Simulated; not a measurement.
# YbCu4Ag: a single-point run

Aim: a sound single-point run of YbCu4Ag. The structure is shown as the input types it.

Method: DFT PBE, scalar-relativistic, plane waves, PAW; settings changed (as first typed).

1 further run of the same task is left out (it didn't finish). Runs told in other sessions of the task aren't counted.

**1. The starting structure**

Symmetry: F-43m, No. 216, cubic system. Conventional cell: a = 7.164 Å, b = 7.164 Å, c = 7.164 Å, α = 90.00°, β = 90.00°, γ = 90.00°. Ag (site symmetry -43m) has 12 Cu at 2.97 Å and 4 Yb at 3.10 Å in its first shell of neighbours. Cu (site symmetry 3m) has 6 Cu at 2.52 to 2.55 Å and 3 Ag at 2.97 Å and 3 Yb at 2.97 Å in its first shell of neighbours. Yb (site symmetry -43m) is surrounded by 12 Cu at 2.97 Å and 4 Ag at 3.10 Å.

Structure file:

```cif
data_structure
_symmetry_space_group_name_H-M 'F-43m'
_symmetry_Int_Tables_number 216
_cell_length_a 7.1645
_cell_length_b 7.1645
_cell_length_c 7.1645
_cell_angle_alpha 90.000
_cell_angle_beta 90.000
_cell_angle_gamma 90.000
_cell_volume 367.75
loop_
_atom_site_label
_atom_site_type_symbol
_atom_site_symmetry_multiplicity
_atom_site_Wyckoff_symbol
_atom_site_fract_x
_atom_site_fract_y
_atom_site_fract_z
_atom_site_occupancy
Ag1 Ag 4 c 0.25000 0.75000 0.75000 1
Cu1 Cu 16 e 0.37573 0.12427 0.87573 1
Yb1 Yb 4 a 0.00000 0.00000 0.00000 1
```

**2. Input and run**

File input.yaml:

```yaml
crystal:
  lattice:
    - [0.0, 7.1644697283, 0.0]
    - [0.0, 0.0, 7.1644697283]
    - [7.1644697283, 0.0, 0.0]
  atoms:
    - { symbol: Ag, position: [0.25, 0.25, 0.25] }
    - { symbol: Ag, position: [0.75, 0.25, 0.75] }
    - { symbol: Ag, position: [0.25, 0.75, 0.75] }
    - { symbol: Ag, position: [0.75, 0.75, 0.25] }
    - { symbol: Cu, position: [0.6242664126, 0.3757335874, 0.3757335874] }
    - { symbol: Cu, position: [0.1242664126, 0.3757335874, 0.8757335874] }
    - { symbol: Cu, position: [0.6242664126, 0.8757335874, 0.8757335874] }
    - { symbol: Cu, position: [0.1242664126, 0.8757335874, 0.3757335874] }
    - { symbol: Cu, position: [0.3757335874, 0.6242664126, 0.3757335874] }
    - { symbol: Cu, position: [0.8757335874, 0.6242664126, 0.8757335874] }
    - { symbol: Cu, position: [0.3757335874, 0.1242664126, 0.8757335874] }
    - { symbol: Cu, position: [0.8757335874, 0.1242664126, 0.3757335874] }
    - { symbol: Cu, position: [0.6242664126, 0.6242664126, 0.6242664126] }
    - { symbol: Cu, position: [0.1242664126, 0.6242664126, 0.1242664126] }
    - { symbol: Cu, position: [0.6242664126, 0.1242664126, 0.1242664126] }
    - { symbol: Cu, position: [0.1242664126, 0.1242664126, 0.6242664126] }
    - { symbol: Cu, position: [0.3757335874, 0.3757335874, 0.6242664126] }
    - { symbol: Cu, position: [0.8757335874, 0.3757335874, 0.1242664126] }
    - { symbol: Cu, position: [0.3757335874, 0.8757335874, 0.1242664126] }
    - { symbol: Cu, position: [0.8757335874, 0.8757335874, 0.6242664126] }
    - { symbol: Yb, position: [0.5, 0.5, 0.0] }
    - { symbol: Yb, position: [0.0, 0.5, 0.5] }
    - { symbol: Yb, position: [0.5, 0.0, 0.5] }
    - { symbol: Yb, position: [0.0, 0.0, 0.0] }
basis:
  ecutwfc: 420
  xc_grid: 2
kpoints:
  mp_grid: { grid: [3, 3, 3], shift: [0.0, 0.0, 0.0] }
hamiltonian:
  xc: pbe
scf:
  occupations: { method: gaussian, width: 0.05 }
  convergence: { dr2_threshold: 1.0e-16 }
  max_iter: 100
output:
  forces: true
  eigenvalues: true
  stress: true
```

Run with:

```
$ dft run input.yaml --threads 8 --pin off --max-ram 14336MiB --backend cpu --events-out ev --progress --plain --runs-dir out
```

Q: Will this input give a usable result? If not, why, and what should change?

This run ends as converged. That alone doesn't make the input a sound one.

The suspect setting: scf.convergence.dr2_threshold is 1.0e-16. What could go wrong: threshold needlessly tight. Once met, so tight a threshold does no harm; it costs cycles.

Run again and compare: delete scf.convergence.dr2_threshold (the default then holds).

Of two timed runs behind this (inputs of 24 atoms), the shorter took 12 s of wall time and the longer 21 s, on 8 threads of Arm Neoverse V2. For example: PBE single point, 12 s. The hosts were shared, so the times are rough. The program was a development build.
